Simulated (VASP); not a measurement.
## RbCl: electric field gradients with PBEsol

RbCl:

```xyz
2
Lattice="3.9360 0.0000 0.0000 0.0000 3.9360 0.0000 0.0000 0.0000 3.9360" Properties=species:S:1:pos:R:3 pbc="T T T"
Rb    0.0000    0.0000    0.0000
Cl    1.9680    1.9680    1.9680
```

Measurements of this composition are mostly on another form, of space group No. 225.

```yaml
Program: VASP 6.6.1
Task: electric field gradients
Functional: PBEsol
Potentials_or_basis: VASP PAW PBE potentials, release 64 (Rb_sv, Cl)
Cutoff: 520 eV
k_mesh: 6 × 6 × 6
Occupations: fermi-dirac, width 0.03 eV
Spin: no spin polarisation
Dipole_correction: no
Further_INCAR_settings: ALGO = Normal; EDIFF = 1e-08; NBANDS = 15
```

```json
{"Pressure": "-0.7 GPa", "Band gap on the k mesh": "4.77 eV, indirect (least direct gap 4.87 eV)"}
```

Levels at points of the mesh, in eV from the valence-band top:
```csv
k point,band 4,band 5,band 6,band 7,band 8,band 9,band 10,band 11,band 12,band 13
"(0.00, 0.00, 0.00)",-8.42,-8.42,-0.10,-0.10,-0.10,4.77,6.11,6.11,10.95,10.95
"(0.50, 0.00, 0.00)",-8.34,-8.34,-1.57,-0.21,-0.21,7.47,8.01,8.16,9.69,10.61
"(0.50, 0.50, 0.00)",-8.88,-8.29,-0.85,-0.85,0.00,6.06,6.80,8.78,8.78,11.66
"(0.50, 0.50, 0.50)",-8.75,-8.75,-1.25,-1.25,-1.25,9.53,9.53,9.53,9.66,9.66
```

Electric field gradients, principal values (V/Å²):
```
atom    Vxx    Vyy    Vzz
1 Rb  0.000  0.000  0.000
2 Cl  0.000  0.000  0.000
```

Wall time 10 s on 1 thread of AMD EPYC 9R14 (Zen 4) (shared host), peak memory 0.14 GiB.

Caveat: the PAW data sets were made with another functional, which shifts forces and pressure a little. As with any semilocal functional, this PBEsol gap is likely too small.
